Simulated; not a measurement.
Clean, relaxed (110) surface of Sn, space group Fd-3m (No. 227) (top face towards +c; held atoms: 1, 2, 3, 4):

```xyz
12
Lattice="9.2964 0.0000 0.0000 0.0000 6.5736 0.0000 0.0000 0.0000 20.6482" Properties=species:S:1:pos:R:3 pbc="T T T"
Sn    2.3241    0.0000    8.0000
Sn    6.9723    0.0000    8.0000
Sn    4.6482    1.6434    8.0000
Sn    0.0000    1.6434    8.0000
Sn    4.6482    3.2786   10.3421
Sn    0.0000    3.2786   10.3421
Sn    6.9723    4.9383   10.3421
Sn    2.3241    4.9383   10.3421
Sn    6.9723    0.0212   12.6694
Sn    2.3241    0.0212   12.6694
Sn    0.0000    1.6222   12.6694
Sn    4.6482    1.6222   12.6694
```

Method: DFT PBE+D3(BJ), scalar-relativistic, plane waves, PAW. Settings: cutoff 420 eV, Γ-centred mesh 2×3×1 on the computed 17-atom cell, Gaussian smearing of 0.10 eV; no spin polarisation. The cell repeats along c with a dipole correction in the vacuum.

CCl4 is put on the top face, one molecule per 61.1 Å², and relaxed from 2 starts; the cell is lengthened along c to keep the vacuum. E_ads is per molecule, from the clean relaxed slab and the free relaxed molecule; negative means bound; no zero-point or thermal terms, forces under 0.04 eV/Å, and the free molecule is spin-polarised where open-shell. Heights count from the highest slab atom. Δp counts per cell along +c.

```json
{"start": "random tilt, lowest atom Cl over a bridge Sn-Sn site", "E_ads (eV)": "-2.23", "molecule": "whole", "lowest atom's height (Å)": "1.44", "shortest contact": "Cl–Sn 3.76 Å", "Δφ top (eV)": "-0.19", "Δp (e·Å)": "+0.018"}
{"start": "upright, lowest atom Cl over a hollow Sn-Sn-Sn site", "E_ads (eV)": "-2.26", "molecule": "whole", "lowest atom's height (Å)": "0.82", "shortest contact": "Cl–Sn 3.19 Å", "Δφ top (eV)": "-0.12", "Δp (e·Å)": "-0.012"}
```

Each end is the local minimum that its start leads to.

Wall times, where recorded: PBE+D3(BJ) cell relaxation (2 atoms), 9.4 s; PBE+D3(BJ) single point (3 runs, 5 to 17 atoms), 3.3 to 16 s each; PBE+D3(BJ) relaxation (3 runs, 12 to 17 atoms), 53 s to 15 min each. They ran on 4 threads of Intel Xeon Platinum 8259CL (Skylake/Cascade Lake) or Intel Xeon Platinum 8488C (Sapphire Rapids). The times give a sense of scale, and aren't a controlled comparison. The hosts were shared with other jobs. The program was a development build.
